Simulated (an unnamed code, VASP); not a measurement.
# MoSe2 in VASP and in the unnamed code

Contents of INCAR:

```
SYSTEM = MoSe2
PREC     = Accurate       ! precision mode
ENCUT    = 520            ! plane-wave cutoff, eV
EDIFF    = 1E-6           ! SCF threshold, eV
ISMEAR   = -1             ! smearing method
SIGMA    = 0.05           ! smearing width, eV
LREAL    = .False.        ! projectors in reciprocal space
LASPH    = .True.         ! aspherical terms in the spheres
NELM     = 60             ! most SCF steps
ALGO     = Normal         ! electronic algorithm
ISIF     = 2              ! what is computed and relaxed
LWAVE    = .False.        ! write WAVECAR
LCHARG   = .False.        ! write CHGCAR
LMAXMIX  = 4              ! l up to which the mixer works
GGA      = PE             ! functional
NBANDS   = 35             ! bands
```

The input KPOINTS:

```
Automatic mesh
0
Gamma
  9 9 2
  0 0 0
```

File POSCAR:

```
MoSe2
1.0
    3.2880000000      0.0000000000      0.0000000000
   -1.6440000000      2.8474915276      0.0000000000
    0.0000000000      0.0000000000     12.9000000000
Mo Se
2 4
Direct
    0.6666666667      0.3333333333      0.7500000000
    0.3333333333      0.6666666667      0.2500000000
    0.6666666667      0.3333333333      0.3750000000
    0.3333333333      0.6666666667      0.8750000000
    0.6666666667      0.3333333333      0.1250000000
    0.3333333333      0.6666666667      0.6250000000
```

KPOINTS_OPT

```
path GMKGALHA,LM,KH
20
line-mode
reciprocal
 0.0000000000  0.0000000000  0.0000000000  G
 0.5000000000  0.0000000000  0.0000000000  M

 0.5000000000  0.0000000000  0.0000000000  M
 0.3333333333  0.3333333333  0.0000000000  K

 0.3333333333  0.3333333333  0.0000000000  K
 0.0000000000  0.0000000000  0.0000000000  G

 0.0000000000  0.0000000000  0.0000000000  G
 0.0000000000  0.0000000000  0.5000000000  A

 0.0000000000  0.0000000000  0.5000000000  A
 0.5000000000  0.0000000000  0.5000000000  L

 0.5000000000  0.0000000000  0.5000000000  L
 0.3333333333  0.3333333333  0.5000000000  H

 0.3333333333  0.3333333333  0.5000000000  H
 0.0000000000  0.0000000000  0.5000000000  A

 0.5000000000  0.0000000000  0.5000000000  L
 0.5000000000  0.0000000000  0.0000000000  M

 0.3333333333  0.3333333333  0.0000000000  K
 0.3333333333  0.3333333333  0.5000000000  H
```

input.yaml

```yaml
crystal:
  lattice:
    - [3.288, 0.0, 0.0]
    - [-1.644, 2.8474915276, 0.0]
    - [0.0, 0.0, 12.9]
  atoms:
    - { symbol: Mo, position: [0.6666666667, 0.3333333333, 0.75] }
    - { symbol: Mo, position: [0.3333333333, 0.6666666667, 0.25] }
    - { symbol: Se, position: [0.6666666667, 0.3333333333, 0.375] }
    - { symbol: Se, position: [0.3333333333, 0.6666666667, 0.875] }
    - { symbol: Se, position: [0.6666666667, 0.3333333333, 0.125] }
    - { symbol: Se, position: [0.3333333333, 0.6666666667, 0.625] }
hamiltonian:
  xc: pbe
  pseudopotentials: { kind: paw }
kpoints:
  mp_grid: { grid: [9, 9, 2] }
  band_path:
    path:
      - [[0.0, 0.0, 0.0], [0.5, 0.0, 0.0], [0.3333333333, 0.3333333333, 0.0], [0.0, 0.0, 0.0], [0.0, 0.0, 0.5], [0.5, 0.0, 0.5], [0.3333333333, 0.3333333333, 0.5], [0.0, 0.0, 0.5]]
      - [[0.5, 0.0, 0.5], [0.5, 0.0, 0.0]]
      - [[0.3333333333, 0.3333333333, 0.0], [0.3333333333, 0.3333333333, 0.5]]
    npoints: 14
scf:
  occupations: { method: fermi_dirac, width: 0.05 }
  n_extra_bands: 15
output:
  forces: true
  stress: true
  eigenvalues: true
  fatbands: false
```

Alike in both runs: task band structure; functional PBE; k mesh 9 × 9 × 2; occupations fermi-dirac, width 0.05 eV; no spin polarisation.

```csv
,VASP,unnamed code
version,VASP 6.6.1,unnamed code
potentials or method,"VASP PAW PBE potentials, release 54 (Mo_sv, Se)",unnamed-code PAW
plane-wave cutoff (eV),520,420
valence electrons in the cell,52,92
```

The unnamed code gave:

| Item | Value |
| --- | --- |
| gap on the k mesh at the Fermi level (eV) | 0.89 |
| least direct gap on the mesh (eV) | 1.38 |
| gap along the band path (eV) | 0.86 |
| pressure (GPa) | 8.0 |
| largest component of the traceless stress (GPa) | 3.62 |
| rms of the force components (eV/Å) | 0.520 |

Task: What did VASP give for the same quantities?

Result: gap on the k mesh at the Fermi level (eV): 0.88; least direct gap on the mesh (eV): 1.38; gap along the band path (eV): 0.86; pressure (GPa): 8.3; largest component of the traceless stress (GPa): 3.68; rms of the force components (eV/Å): 0.540.

Atom by atom the forces differ by 0.020 eV/Å (rms over components). The functional is the same, so the differences come from potentials, cutoffs and numerics. The two sets of potentials don't hold the same shells in valence.

Caveats: the cell's inner coordinates are idealised or old, which leaves forces on the atoms; this functional lacks dispersion, which binds the layers, so the pressure and a relaxed spacing across them are unreliable. A hybrid or GW would open this gap; PBE tends to underestimate it.

Cost of the runs:

|  | VASP | unnamed code |
| --- | --- | --- |
| wall time | not given | 26 s |
| run on | 1 core | 2 threads |
| processor | Intel Xeon 6975P-C (Granite Rapids) | Intel Xeon at 2.5 GHz (Skylake/Cascade Lake) |
| launch command | `mpirun -np 1 vasp_std > vasp.out` | `dft run input.yaml --threads 2 --pin off --max-ram 5632MiB --backend cpu --events-out ev --progress --plain --runs-dir out` |

Each time is that of a single run on a host shared with other jobs, which can slow it. A time includes anything else that the run computed. The unnamed code was a development build. These times show the scale of the cost.
